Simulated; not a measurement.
Wanted: the native input for a run.

| Quantity | Value |
| --- | --- |
| Task | single point |
| Functional | PBEsol |
| Potentials or basis | all-electron LAPW, scalar-relativistic |
| Cutoff | 237 eV (chosen from the basis error) |
| Basis error allowed | 0.001 eV/atom |
| k mesh | 7 × 10 × 10 |
| Occupations | fermi-dirac, width 0.05 eV |
| Spin | no spin polarisation |

Crystal: TiSi.

```
CELL_PARAMETERS angstrom
3.79895 0.00000 0.00000
0.00000 1.80670 2.13948
0.00000 -1.80670 2.13948
ATOMIC_POSITIONS crystal
Ti 0.00000 0.04484 0.04484
Si 0.50000 0.55666 0.55666
```

The cell comes from a database or a generator and needn't be the stable form of this composition.

These files were run (other wordings do the same):

input.yaml

```yaml
crystal:
  lattice:
    - [3.798949, 0.0, 0.0]
    - [0.0, 1.806697, 2.139481]
    - [0.0, -1.806697, 2.139481]
  atoms:
    - { symbol: Ti, position: [0.0, 0.044836, 0.044836] }
    - { symbol: Si, position: [0.5, 0.556664, 0.556664] }
kpoints:
  mp_grid: { grid: [7, 10, 10] }
scf:
  occupations: { method: fermi_dirac, width: 0.05 }
hamiltonian:
  xc: pbesol
  pseudopotentials: { kind: all_electron, lapw: { basis_error: 0.001 } }
output:
  forces: true
  stress: true
  eigenvalues: true
```

Potentials or basis: all-electron LAPW, scalar-relativistic.

Command:

```console
$ dft run input.yaml --threads 1 --pin off --max-ram 3072MiB --backend cpu --events-out ev --progress --plain --runs-dir out
```

It gave:

```json
{
 "Pressure": "-4.5 GPa",
 "Largest force": "0.042 eV/Å",
 "Band gap on the k mesh": "none (metal or under the smearing width)"
}
```

It took 29 s on 1 thread of Arm Neoverse V1, with other jobs on the host, peak memory 0.34 GiB.
